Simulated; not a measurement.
**Be₅Au under pressure**

Level of theory: DFT PBEsol, scalar-relativistic, plane waves, PAW. Settings: 420 eV cutoff, 10×10×10 k-mesh, Gaussian smearing of 0.10 eV, no spin polarisation.

Starting point, cell and atoms relaxed:

```
CELL_PARAMETERS angstrom
0.00000 3.03608 3.03608
3.03608 0.00000 3.03608
3.03608 3.03608 0.00000
ATOMIC_POSITIONS crystal
Be 0.37525 0.87425 0.37525
Be 0.37525 0.37525 0.87425
Be 0.37525 0.37525 0.37525
Be 0.87425 0.37525 0.37525
Be 0.75000 0.75000 0.75000
Au 0.00000 0.00000 0.00000
```

Cell and atoms are relaxed at each pressure within the symmetry of the start, at zero temperature, so transitions that lower the symmetry aren't seen. The k-mesh given is that at zero pressure and may differ at others. a, b and c are the lengths of the cell vectors above.

Spin–orbit coupling is left out, which can shift energies with elements as heavy as these.

```
P (GPa) V (Å³/atom) V/V0  a (Å) b (Å) c (Å)
     -2         9.46  1.014  4.314  4.314  4.314
      0         9.33  1.000  4.294  4.294  4.294
      2         9.21  0.987  4.275  4.275  4.275
      5         9.03  0.968  4.247  4.247  4.247
     10         8.78  0.941  4.207  4.207  4.207
     20         8.35  0.895  4.138  4.138  4.138
     40         7.72  0.827  4.031  4.031  4.031
```

(1) What bulk modulus and pressure derivative fit these points?

Results:

(1) A third-order Birch–Murnaghan fit gives B0 = 146 GPa and B0' = 3.9.

Run times: 7 of the runs behind this (inputs of 6 atoms) took 11 to 27 s of wall time each (median 20 s), on one thread of Arm Neoverse V1 or Arm Neoverse V2. Among them: PBEsol cell relaxation, 20 s. Launch command: `dft run input.yaml --threads 1 --pin off --max-ram 2560MiB --backend cpu --events-out ev --progress --plain --runs-dir out`. The hosts were shared, and the program was a development build.
